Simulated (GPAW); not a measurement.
A run of GPAW 26.7.0 is set up as follows.

Contents of run.py:

```python
from ase import Atoms
from ase.filters import FrechetCellFilter
from ase.io import write
from ase.optimize import BFGS
from ase.units import GPa
from gpaw import GPAW, PW, setup_paths

setup_paths.insert(0, '.')

atoms = Atoms(['Fe'],
              cell=[[-1.443, 1.443, 1.443],
                    [1.443, -1.443, 1.443],
                    [1.443, 1.443, -1.443]],
              scaled_positions=[[0.0, 0.0, 0.0]],
              pbc=True)
atoms.set_initial_magnetic_moments([3.0])

calc = GPAW(mode=PW(600),
            xc='PBEsol',
            kpts={'size': (13, 13, 13), 'gamma': True},
            occupations={'name': 'fermi-dirac', 'width': 0.05},
            nbands=12,
            convergence={'density': 1e-05, 'forces': 0.0001},
            maxiter=150,
            txt='gpaw.txt')
atoms.calc = calc
opt = BFGS(FrechetCellFilter(atoms, scalar_pressure=10 * GPa), trajectory='relax.traj', logfile='-')
done = opt.run(fmax=0.02, steps=60)
calc.write('gs.gpw')
write('result.traj', atoms)
print('Converged:', done)
print('Cell:', atoms.cell.cellpar().round(4))
print('Volume:', round(atoms.get_volume(), 4))
print(atoms.get_scaled_positions().round(5))
```

Potentials or basis: PAW data sets generated in the run's folder for this functional, pw.

Command:

```console
$ gpaw-setup -f PBEsol Fe
$ OMP_NUM_THREADS=1 python run.py
```

(1) Estimate the space group after relaxing (to 0.05 Å).

(2) Estimate the site moments.

(3) Predict the relaxed volume.

Results:

(1) Im-3m (No. 229).

(2) Fe +2.03 μB.

(3) 10.51 Å³/atom.

Caveat: each step starts from the last one's moments, so a moment once lost doesn't come back; the real-space grid changes only in steps as the cell moves.

Cost: the PBEsol cell relaxation behind this took 92 s (wall time) on one thread of Arm Neoverse V1. The host was shared with other jobs, which can slow a run.
